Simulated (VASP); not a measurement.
The system is GaSb.

```xyz
4
Lattice="4.3205 0.0000 0.0000 -2.1603 3.7417 0.0000 0.0000 0.0000 7.1330" Properties=species:S:1:pos:R:3 pbc="T T T"
Ga    2.1603    1.2472    3.5714
Ga    0.0000    2.4945    0.0049
Sb    2.1603    1.2472    6.2358
Sb    0.0000    2.4945    2.6693
```

Measurements of this composition are mostly on another form, of space group No. 216.

* Program: VASP 6.6.1
* Task: relaxation of cell and atoms
* Functional: LDA
* Potentials or basis: VASP PAW LDA potentials, release 64 (Ga_d, Sb)
* Cutoff: 600 eV
* k mesh: 12 × 12 × 6
* Occupations: gaussian, width 0.1 eV
* Spin: no spin polarisation

At the start: pressure -2.0 GPa; volume 28.83 Å³/atom.

Question: Where does the relaxation end?

Answer: Over 7 steps the energy falls by 7.1 meV/atom and the volume is 27.73 Å³/atom (-3.8 %); space group P6_3mc (No. 186, to 0.05 Å).

The path:
| step | energy change (eV) | largest force (eV/Å) | pressure (GPa) | volume (Å³) |
| --- | --- | --- | --- | --- |
| 1 | 0.0000 | 0.0243 | -1.97 | 115.31 |
| 2 | -0.0252 | 0.0060 | 0.73 | 109.49 |
| 3 | -0.0283 | 0.0031 | 0.00 | 110.89 |
| 4 | -0.0283 | 0.0036 | -0.05 | 110.97 |
| 5 | -0.0283 | 0.0036 | -0.05 | 110.97 |
| 6 | -0.0283 | 0.0046 | -0.05 | 110.97 |
| 7 | -0.0283 | 0.0028 | 0.00 | 110.93 |

Final structure:
```cif
data_structure
_symmetry_space_group_name_H-M 'P 1'
_symmetry_Int_Tables_number 1
_cell_length_a 4.2665
_cell_length_b 4.2665
_cell_length_c 7.0370
_cell_angle_alpha 90.000
_cell_angle_beta 90.000
_cell_angle_gamma 120.000
_cell_volume 110.93
loop_
_atom_site_label
_atom_site_type_symbol
_atom_site_fract_x
_atom_site_fract_y
_atom_site_fract_z
_atom_site_occupancy
Ga1 Ga 0.66667 0.33333 0.50052 1
Ga2 Ga 0.33333 0.66667 0.00052 1
Sb1 Sb 0.66667 0.33333 0.87438 1
Sb2 Sb 0.33333 0.66667 0.37438 1
```

Run time: the LDA cell relaxation behind this (4 atoms in its input) took 16 min of wall time on one MPI rank of Intel Xeon Platinum 8259CL (Skylake/Cascade Lake). Command: `mpirun -np 1 vasp_std > vasp.out`. The host was shared with other jobs, which can slow a run.
